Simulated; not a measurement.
# ZrSnTe (P4/nmm)

Level of theory: DFT PBE, scalar-relativistic, plane waves, PAW.

Settings: cutoff 420 eV, Γ-centred mesh 10×10×4 on the computed 6-atom cell, Gaussian smearing of 0.10 eV; no spin polarisation.

The structure is relaxed at this level of theory with its symmetry kept. Whether it is the stable form of this composition wasn't checked.

Space group P4/nmm:1 (No. 129). a = 4.104 Å, b = 4.104 Å, c = 8.800 Å, α = 90.00°, β = 90.00°, γ = 90.00°
```json
{"atom": "Zr", "site": "2c", "symmetry": "4mm", "x": "0.5000", "y": "0.0000", "z": "0.2643"}
{"atom": "Sn", "site": "2a", "symmetry": "-4m2", "x": "0.0000", "y": "0.0000", "z": "0.0000"}
{"atom": "Te", "site": "2c", "symmetry": "4mm", "x": "0.5000", "y": "0.0000", "z": "0.6190"}
```

**Question.** Formation energy from the elements' standard states (uncorrected)?

**Answer.** -0.683 eV/atom.

**Question.** Density of states at the Fermi level?

**Answer.** 0.48 states/eV per cell.

**Question.** Löwdin character within 0.5 eV of the Fermi level?

**Answer.** Zr 4d 72 %, Sn 5p 11 %, Te 5p 8 %.

**Question.** Bader charges (e)?

**Answer.** Zr (2 in the cell) 1.39, Sn (2 in the cell) -0.48, Te (2 in the cell) -0.91.

Spin-orbit coupling is left out, which matters for the bands of heavy elements.

Cost: 1 run of about 1.4 core-minutes, on Intel Xeon 6975P-C (Granite Rapids) (shared hosts).